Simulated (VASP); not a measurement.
# Ni (Fm-3m) in VASP: band structure with PBE

Aim: the band structure of Ni with PBE.

Program: VASP 6.6.1. These are calculated values, not measurements. Logs are shortened: lines on timing, memory, paths and dates and some standing lists are left out, and cuts for length are marked.

### 1 Starting point

It takes space group Fm-3m (No. 225, cubic). The conventional cell has a = 3.511 Å, b = 3.511 Å, c = 3.511 Å, α = 90.00°, β = 90.00°, γ = 90.00°. Around Ni (site symmetry m-3m) lie 12 Ni at 2.48 Å.

### 2 Band structure, PBE

Input file INCAR:

```
  PREC = Accurate
  ENCUT = 520
  EDIFF = 1E-7
  ISMEAR = 0
  SIGMA = 0.1
  LREAL = False
  LASPH = True
  NELM = 60
  ALGO = Normal
  ISIF = 2
  LWAVE = False
  LCHARG = False
  LMAXMIX = 4
  GGA = PE
  NBANDS = 11
```

Input file KPOINTS:

```
Automatic mesh
0
Gamma
  20 20 20
```

Input file POSCAR:

```
Ni                                      
1.0
   -0.0000000000      1.7557115533      1.7557115533
    1.7557115533      0.0000000000      1.7557115533
    1.7557115533      1.7557115533      0.0000000000
  Ni            
     1
Direct
     0.0000000000000000    0.0000000000000000    0.0000000000000000
```

Input file KPOINTS_OPT:

```
path GXWKGLUWLK,UX
10
line-mode
reciprocal
 0.0000000000  0.0000000000  0.0000000000  G
 0.5000000000  0.0000000000  0.5000000000  X

 0.5000000000  0.0000000000  0.5000000000  X
 0.5000000000  0.2500000000  0.7500000000  W

 0.5000000000  0.2500000000  0.7500000000  W
 0.3750000000  0.3750000000  0.7500000000  K

 0.3750000000  0.3750000000  0.7500000000  K
 0.0000000000  0.0000000000  0.0000000000  G

 0.0000000000  0.0000000000  0.0000000000  G
 0.5000000000  0.5000000000  0.5000000000  L

 0.5000000000  0.5000000000  0.5000000000  L
 0.6250000000  0.2500000000  0.6250000000  U

 0.6250000000  0.2500000000  0.6250000000  U
 0.5000000000  0.2500000000  0.7500000000  W

 0.5000000000  0.2500000000  0.7500000000  W
 0.5000000000  0.5000000000  0.5000000000  L

 0.5000000000  0.5000000000  0.5000000000  L
 0.3750000000  0.3750000000  0.7500000000  K

 0.6250000000  0.2500000000  0.6250000000  U
 0.5000000000  0.0000000000  0.5000000000  X
```

Potentials or basis: VASP PAW PBE potentials, release 64 (Ni).

Launch:

```
$ cat potpaw_PBE.64/Ni/POTCAR > POTCAR
$ mpirun -np 1 vasp_std > vasp.out
```

OUTCAR:

```text
PREC = Accurate
   ENCUT = 520
   EDIFF = 1E-7
   ISMEAR = 0
   LREAL = False
   LASPH = True
   NELM = 60
   ISIF = 2
   GGA = PE

 ion  position               nearest neighbor table
   1  0.000  0.000  0.000-

  LATTYP: Found a face centered cubic cell.
 ALAT       =     3.5114231066

  Lattice vectors:

 A1 = (   0.0000000000,   1.7557115533,   1.7557115533)
 A2 = (   1.7557115533,   0.0000000000,   1.7557115533)
 A3 = (   1.7557115533,   1.7557115533,   0.0000000000)

Analysis of symmetry for initial positions (statically):
=====================================================================
 Subroutine PRICEL returns:
 Original cell was already a primitive cell.

 Routine SETGRP: Setting up the symmetry group for a
 face centered cubic supercell.

 Subroutine GETGRP returns: Found 48 space group operations
 (whereof 48 operations were pure point group operations)
 out of a pool of 48 trial point group operations.

The static configuration has the point symmetry O_h .

Analysis of symmetry for dynamics (positions and initial velocities):
=====================================================================
 Subroutine PRICEL returns:
 Original cell was already a primitive cell.

 Routine SETGRP: Setting up the symmetry group for a
 face centered cubic supercell.

 Subroutine GETGRP returns: Found 48 space group operations
 (whereof 48 operations were pure point group operations)
 out of a pool of 48 trial point group operations.

The dynamic configuration has the point symmetry O_h .

 Subroutine INISYM returns: Found 48 space group operations
 (whereof 48 operations are pure point group operations),
 and found     1 'primitive' translations

----------------------------------------------------------------------------------------

                                     Primitive cell

  volume of cell :      10.8240

  direct lattice vectors                    reciprocal lattice vectors
     0.000000000  1.755711553  1.755711553    -0.284784821  0.284784821  0.284784821
     1.755711553  0.000000000  1.755711553     0.284784821 -0.284784821  0.284784821
     1.755711553  1.755711553  0.000000000     0.284784821  0.284784821 -0.284784821

  length of vectors
     2.482951090  2.482951090  2.482951090     0.493261779  0.493261779  0.493261779

  position of ions in fractional coordinates (direct lattice)
     0.000000000  0.000000000  0.000000000

  ion indices of the primitive-cell ions
   primitive index   ion index
[... 73 lines left out ...]
   EDIFF  = 0.1E-06   stopping-criterion for ELM
   LREAL  =      F    real-space projection
   EDIFFG = 0.1E-05   stopping-criterion for IOM
   NSW    =      0    number of steps for IOM
   IBRION =     -1    ionic relax: 0-MD 1-quasi-New 2-CG
   NFREE  =      0    steps in history (QN), initial steepest desc. (CG)
   ISIF   =      2    stress and relaxation
   ISYM   =      2    0-nonsym 1-usesym 2-fastsym
   POTIM  = 0.5000    time-step for ionic-motion
   TEBEG  =    0.0;   TEEND  =   0.0 temperature during run
   PSTRESS=    0.0 pullay stress
   NELECT =      10.0000    total number of electrons
   NUPDOWN=      -1.0000    fix difference up-down
   EMIN   =  10.00;   EMAX   =-10.00  energy-range for DOS
   EFERMI =   0.00;   METHOD = LEGACY
   ISMEAR =     0;   SIGMA  =   0.10  broadening in eV -4-tet -1-fermi 0-gaus
   EFERMI_NEDOS =   21; number of points for ismear=-14 and -15
   IALGO  =     38    algorithm
   IMIX   =      4    mixing-type and parameters
     AMIX     =   0.40;   BMIX     =  1.00
     AMIX_MAG =   1.60;   BMIX_MAG =  1.00
  volume/ion in A,a.u.               =      10.82        73.04
  Fermi-wavevector in a.u.,A,eV,Ry     =   1.594453  3.013079 34.589815  2.542280
  Thomas-Fermi vector in A             =   2.692525
   LORBIT       =      0    0 simple, 1 ext, 2 COOP (PROOUT), +10 PAW based schemes
   GGA     = PE    functional components
   LHFCALC =     F    Hartree Fock is set to
   AEXX    =    0.0000 exact exchange contribution
   IVDW    =     0    specifies the selected vdW correction
   LEPSILON=     F    determine dielectric tensor
   LRPA    =     F    only Hartree local field effects (RPA)
 non-spin polarized calculation
 Gauss-broadening in eV      SIGMA  =   0.10
  energy-cutoff  :      520.00
  volume of cell :       10.82
 maximum number of plane-waves:       303
   NGX =  9   NGY =  9   NGZ =  9

 number of electron      10.0000012 magnetization

 Free energy of the ion-electron system (eV)
  ---------------------------------------------------
  ext. energy  EPLUGINS =         0.00000000
  ---------------------------------------------------
  free energy    TOTEN  =        -5.42354231 eV

  energy without entropy =       -5.40453491  energy(sigma->0) =       -5.41403861

 E-fermi :   9.2518     XC(G=0): -13.2843

 val. band max:        9.2481153639   @ k =  -0.4000   0.3500   0.1000
 cond. band min:       9.2547599895   @ k =  -0.4500   0.3000   0.0000
 fundamental gap:      0.0066446257
 Fermi energy:         9.2517642465

 k-point     1 :       0.0000    0.0000    0.0000
  band No.  band energies     occupation
      1       0.3857      2.00000
      2       7.3977      2.00000
      3       7.3977      2.00000
      4       7.3977      2.00000
      5       8.5033      2.00000
      6       8.5033      2.00000
      7      33.1346      0.00000
      8      37.1087      0.00000
      9      37.1087      0.00000
     10      37.1087      0.00000
     11      40.1283      0.00000
[... 309 lines left out ...]
 k-point    24 :      -0.3500    0.0500    0.0000
  band No.  band energies     occupation
      1       4.3624      2.00000
      2       7.4220      2.00000
      3       7.4614      2.00000
      4       7.4824      2.00000
      5       8.9055      2.00000
      6       9.2369      1.16652
      7      18.7581      0.00000
      8      31.1755      0.00000
      9      33.5724      0.00000
     10      35.5160      0.00000
     11      37.4479      0.00000

 [... further k-points ...]
[... 5 lines left out ...]
  --------------------------------------------------------------------------------------
  -------------------------------------------------------------------------------------
  Total       -0.0010758     -0.0010758     -0.0010758      0.0000000      0.0000000     -0.0000000
  in kB       -0.1592420     -0.1592420     -0.1592420      0.0000000      0.0000000     -0.0000000
  external PRESSURE =      -0.1592420 kB  Pullay stress =       0.0000000 kB

 VOLUME and BASIS-vectors are now :
 -----------------------------------------------------------------------------
  energy-cutoff  :      520.00
  volume of cell :       10.82
      direct lattice vectors                 reciprocal lattice vectors
     0.000000000  1.755711553  1.755711553    -0.284784821  0.284784821  0.284784821
     1.755711553  0.000000000  1.755711553     0.284784821 -0.284784821  0.284784821
     1.755711553  1.755711553  0.000000000     0.284784821  0.284784821 -0.284784821

 POSITION                                       TOTAL-FORCE (eV/Angst)
 -----------------------------------------------------------------------------------
      0.00000      0.00000      0.00000         0.000000      0.000000      0.000000
 -----------------------------------------------------------------------------------
    total drift:                               -0.000000     -0.000000     -0.000000

  FREE ENERGIE OF THE ION-ELECTRON SYSTEM (eV)
  ---------------------------------------------------
  free  energy   TOTEN  =        -5.4235423088 eV

  energy  without entropy=       -5.4045349097  energy(sigma->0) =       -5.41403861
```

stdout:

```text
POSCAR found type information on POSCAR Ni
 POSCAR found :  1 types and       1 ions
 scaLAPACK will be used
 LDA part: xc-table for (Slater+PW92), standard interpolation
 POSCAR, INCAR and KPOINTS ok, starting setup
 FFT: planning ... GRIDC
 FFT: planning ... GRID_SOFT
 FFT: planning ... GRID
 WAVECAR not read
 entering main loop
 Start KPOINTS_OPT (optional k-point list driver)
k-point batch [1-100\100]
```

It took 24 s on 1 thread of Intel Xeon Platinum 8488C (Sapphire Rapids), shared host; peak memory 0.16 GiB.

What came out:

| Quantity | Value |
| --- | --- |
| Free energy | -5.4235 eV |
| Pressure | 0.0 GPa |
| Band gap along the path | none (metal or under the smearing width) |

Levels at the corners of the path, in eV from the Fermi level:
```
point  band 3  band 4  band 5  band 6  band 7  band 8
    Γ   -1.85   -1.85   -0.75   -0.75   23.88   27.86
    X   -0.02    0.18    0.18    2.63    9.59   15.08
    X   -0.02    0.18    0.18    2.63    9.59   15.08
    W   -2.57   -0.83    0.18    8.05    8.05   10.28
    W   -2.57   -0.83    0.18    8.05    8.05   10.28
    K   -1.60   -0.59   -0.08    6.04    7.60   10.30
    K   -1.60   -0.59   -0.08    6.04    7.60   10.30
    Γ   -1.85   -1.85   -0.75   -0.75   23.88   27.86
    Γ   -1.85   -1.85   -0.75   -0.75   23.88   27.86
    L   -1.90   -0.14   -0.01   -0.01    6.12   22.38
    L   -1.90   -0.14   -0.01   -0.01    6.12   22.38
    U   -1.60   -0.59   -0.08    6.04    7.60   10.30
    U   -1.60   -0.59   -0.08    6.04    7.60   10.30
    W   -2.57   -0.83    0.18    8.05    8.05   10.28
    W   -2.57   -0.83    0.18    8.05    8.05   10.28
    L   -1.90   -0.14   -0.01   -0.01    6.12   22.38
    L   -1.90   -0.14   -0.01   -0.01    6.12   22.38
    K   -1.60   -0.59   -0.08    6.04    7.60   10.30
    U   -1.60   -0.59   -0.08    6.04    7.60   10.30
    X   -0.02    0.18    0.18    2.63    9.59   15.08
```

Caveat: the run has no spin polarisation.
